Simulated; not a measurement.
## MnBi2Te4 (R-3m): energy against total spin moment

Computed with an electronic-structure code (plane waves, PAW): PBEsol+U, U_eff = 5.0 eV (Dudarev form) on Mn d, fully localised double counting, collinear spin, scalar-relativistic, 420 eV, PAW set soft_2 (made for PBE), 5×5×5 mesh, Gaussian smearing of 0.05 eV.

```
Mn Bi Te
1.0
     2.16685    1.25103   13.63677
    -2.16685    1.25103   13.63677
     0.00000   -2.50206   13.63677
Mn Bi Te
1 2 4
Direct
  0.00000 0.00000 0.00000
  0.42490 0.42490 0.42490
  0.57510 0.57510 0.57510
  0.13330 0.13330 0.13330
  0.86670 0.86670 0.86670
  0.29440 0.29440 0.29440
  0.70560 0.70560 0.70560
```

The structure is that of a cell as deposited in COD, unrelaxed.

Cell and atoms stay fixed. The reference is a free state that was started with parallel moments (start: natural orbitals of the symmetric run filled by rank) and keeps them. It has 5 d electrons in filled orbitals, 5 of them unpaired, the high-spin filling, a gap of 0.41 eV and a whole-number cell moment of 5 μB, as a collinear insulator must have; cell moment 5.00 μB, site moments in spheres Mn 4.66 μB, shell filling Mn 5↑ 0↓, 5.23 e. A natural orbital (eigenvector of a shell's occupation matrix) is counted as filled above 0.75 (0.9 in a metal) and as partly filled from 0.35 up to that; ↑ and ↓ are the spin channels. The formal moment from which the starts were built is 5 μB a cell. The total moment M = N↑ − N↓ was then locked, each spin with its own Fermi level. Locks at 70 % of the formal moment or more started from the reference's natural orbitals, filled by rank with the formal electron count; the others from atoms with scaled moments, and the lock at zero from atoms without moments.

| M (μB/cell) | ΔE (meV/atom) | ΔE (eV/cell) | site moments (μB) | shell filling | E_F↑ − E_F↓ (eV) | flags |
| --- | --- | --- | --- | --- | --- | --- |
| 0.00 | 699.8 | 4.90 | under 0.05 | Mn 2↑(+1 partly) 2↓(+1 partly), 5.91 e | 0.00 | – |
| 1.25 | 407.8 | 2.85 | Mn 1.34 | Mn 3↑ 2↓, 5.45 e | 0.96 | – |
| 5.00 | 0.0 | 0.00 | Mn 4.66 | Mn 5↑ 0↓, 5.23 e | – | – |

ΔE counts from the reference.

Question: What does a lock at M = 2.50 μB give?

Answer: ΔE = 279.4 meV/atom (1.96 eV per cell), site moments Mn 4.51; Bi -0.18; Te -0.20, -0.24 μB, filling Mn 5↑ 0↓, 5.24 e.

Turning one electron's spin changes M by 2 μB. From the reference, going to 2.50 μB turns 1.25 electrons from spin up to down and costs 1.96 eV, or 1.56 eV per electron turned. In a gapped state the first turned electron must leave a filled band of one spin for an empty band of the other, so E(M) has a kink at the free moment.

At M = 0.00, 1.25 μB the count of filled and partly filled orbitals of each spin differs from the reference's, which may be the change of moment itself or a change of state.

At M = 0.00 μB the shells hold other numbers of electrons than in the reference (5.91 against 5.23 an ion), so charge has moved as well as spin.

For M = 2.50 μB: With J = 0 the Hubbard energy is (U/2) Σ λ(1 − λ), a penalty on fractional natural occupations. The sums Σ λ(1 − λ) over the cell's shells are 0.25 for the reference and 0.31 for the locked state, which at U/2 = 2.50 eV give 0.62 and 0.77 eV per cell. Of the difference of 1.96 eV per cell, the Hubbard term gives 0.16 eV and all other terms 1.80 eV, so the Hubbard term itself makes little of it, though U shapes both states. The other terms are taken on each state's own density, so they aren't the result of a run without U.

Holding the site moments themselves (in spheres) instead: Mn1 4.89 μB lies at 23.1 meV/atom; Mn1 4.42 μB lies at 18.1 meV/atom.

In the reference the fixed cell carries forces up to 0.33 eV/Å; relaxing would change energies and could change the order of close states.

With one Mn ion in the cell, Mn moments can't oppose each other.

The points needn't share one orbital state, so they needn't lie on one smooth curve, and a lower state can't be excluded at any of them. For metallic states the mesh is coarse, so energy differences carry some meV/atom. Spin–orbit coupling is left out. U wasn't fitted or computed for this material, so the results show what this U gives and needn't match the real solid. Gaps are Kohn–Sham gaps over the k-mesh alone and may be smaller between its points.

Timing: 11 timed runs behind this (inputs of 7 atoms) took 9 s to 2.2 min of wall time each (median 18 s), on 4 threads of Arm Neoverse V2. Launch command: `dft run input.yaml --threads 4 --pin off --max-ram 6144MiB --backend cpu --events-out ev --progress --plain --runs-dir out`. The hosts were shared, and the program was a development build.
